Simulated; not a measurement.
## Levels of theory for TeO2 (P4_32_12)

All numbers come from a plane-wave code. The values are computed, non-magnetic, and not measurements.

Structure: TeO2 (P4_32_12) from a database of computed structures, at its r2SCAN minimum. It is tetragonal, P4_32_12 (No. 96); conventional cell a = 4.845 Å, c = 7.704 Å, 15.07 Å³ an atom. Around Te lie 4 O at 1.88–2.13 Å; around O lie 2 Te at 1.88–2.13 Å.

```yaml
crystal:
  lattice:
    - [4.84451, 0.00000, 0.00000]
    - [0.00000, 4.84451, 0.00000]
    - [0.00000, 0.00000, 7.70393]
  atoms:
    - { symbol: Te, position: [0.02991, 0.02991, 0.00000] }
    - { symbol: Te, position: [0.47009, 0.52991, 0.75000] }
    - { symbol: Te, position: [0.52991, 0.47009, 0.25000] }
    - { symbol: Te, position: [0.97009, 0.97009, 0.50000] }
    - { symbol: O, position: [0.26192, 0.13891, 0.18400] }
    - { symbol: O, position: [0.36109, 0.76192, 0.93400] }
    - { symbol: O, position: [0.63891, 0.23808, 0.43400] }
    - { symbol: O, position: [0.76192, 0.36109, 0.06600] }
    - { symbol: O, position: [0.23808, 0.63891, 0.56600] }
    - { symbol: O, position: [0.73808, 0.86109, 0.68400] }
    - { symbol: O, position: [0.13891, 0.26192, 0.81600] }
    - { symbol: O, position: [0.86109, 0.73808, 0.31600] }
```

Relaxed lattice by functional, symmetry kept:

| functional | k mesh | a (Å) | c (Å) | volume (Å³/atom) |
| --- | --- | --- | --- | --- |
| PBE | 6×6×4 | 4.994 | 7.655 | 15.91 |
| r2SCAN | 6×6×4 | 4.845 | 7.704 | 15.07 |
| PBEsol | 6×6×4 | 4.838 | 7.469 | 14.57 |

Gaps on the r2SCAN cell, each the least over its mesh and the special points:

| level | k mesh | gap (eV) | kind | edges | least direct gap (eV) |
| --- | --- | --- | --- | --- | --- |
| PBE | 6×6×4 | 3.04 | indirect | Γ–X (0.70) → M–Γ (0.50) | 3.12 |
| PBE+SOC | 6×6×4 | 2.96 | indirect | Γ–X (0.70) → M–Γ (0.50) | 3.01 |
| r2SCAN | 6×6×4 | 3.43 | indirect | Γ–X (0.70) → M–Γ (0.50) | 3.50 |
| HSE06 | 4×4×2 | 4.16 | indirect | Γ–X (0.70) → M–Γ (0.50) | 4.22 |
| PBE0 | 4×4×2 | 4.88 | indirect | Γ–X (0.70) → M–Γ (0.50) | 4.94 |

PBE: smearing of 0.02 eV; the others have fixed occupations.
Wave cutoffs: 420 eV, 500 eV (r2SCAN).
Points off the special ones are mesh points or PBE's searched band edges, reused at the other levels.

The HSE06 gap is indirect, 4.16 eV (Γ–X (0.70 of the way from Γ) to M–Γ (0.50 of the way from M)), below the direct gap of 4.22 eV at M–Γ (0.50 of the way from M). Spin-orbit coupling changes the PBE gap by -0.082 eV, to 2.96 eV.

r2SCAN covers 35 % of the step from PBE to HSE06. For gaps to 0.1 eV, spin-orbit coupling (up to 0.105 eV on PBE's least or direct gap) has to be included. All these functionals give a gap of the same kind, indirect.

r2SCAN (ground state on 4×4×4): The clamped-ion dielectric constant comes out as 4.79 along x and y, 5.43 along z. Born charges, averaged over directions: Te +4.83, O -2.42 e. The program notes that the ground state's band table doesn't vouch for all the bands that the response reads.

Only the levels marked +SOC include spin-orbit coupling.

The meshes of the hybrids are coarse, so their gaps aren't converged to the digits shown.

Run times: 9 timed runs behind this (inputs of 12 atoms) took 10 to 62 s of wall time each (median 17 s), on one NVIDIA H100 GPU, with 2 threads of AMD EPYC 7R13 (Zen 3). For example: r2SCAN single point, 10 s; PBE band structure, 12 s; PBE relaxation, 16 s; r2SCAN relaxation, 18 s; PBE0 single point, 50 s; HSE06 single point, 62 s. The times give a sense of scale, and aren't a controlled comparison. The hosts were shared, and the program was a development build.
